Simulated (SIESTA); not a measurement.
The system is SnS.

```
Sn S
1.0
    11.20000    0.00000    0.00000
     0.00000    3.98700    0.00000
     0.00000    0.00000    4.33400
Sn S
4 4
Direct
  0.88060 0.75000 0.88020
  0.61940 0.25000 0.38020
  0.38060 0.75000 0.61980
  0.11940 0.25000 0.11980
  0.14920 0.75000 0.52070
  0.35080 0.25000 0.02070
  0.64920 0.75000 0.97930
  0.85080 0.25000 0.47930
```

Base run:

- Program: SIESTA 5.4.2
- Functional: PBE
- Potentials or basis: PseudoDojo 0.4 standard (PBE files)
- Basis: DZP (energy shift 0.003 Ry; two zetas on semicore shells)
- Grid cutoff: 500 Ry
- Energy shift: 0.003 Ry
- k mesh: 3 × 7 × 6
- Occupations: fermi-dirac, width 0.05 eV
- Spin: no spin polarisation

Its results: band gap on the k mesh 0.95 eV, indirect (least direct gap 0.99 eV); pressure 3.5 GPa; largest force 0.401 eV/Å.

Q: The run is repeated on the same cell with these changes: functional from PBE to RPBE. What comes out?

A: Band gap on the k mesh 0.97 eV, indirect (least direct gap 1.01 eV); pressure 5.0 GPa; largest force 0.431 eV/Å.

RPBE binds less tightly than PBE, so the same cell stands under more pressure.

Caveats: spin-orbit coupling is left out, which moves the levels of the heavy elements; the mesh misses the band edges, which the band path finds closer together; the basis of atomic orbitals isn't converged, which shifts pressures, moduli and gaps; the potentials were made for another functional, which shifts forces and pressure (some runs).

Wall times with 8 atoms in the input: RPBE band structure, 75 s on one thread of AMD EPYC 9R45 (Zen 5); PBE band structure, 1.7 min on one thread of AMD EPYC 9R14 (Zen 4). Each time covers all that its run computed. The hosts were shared with other jobs, which can slow a run.
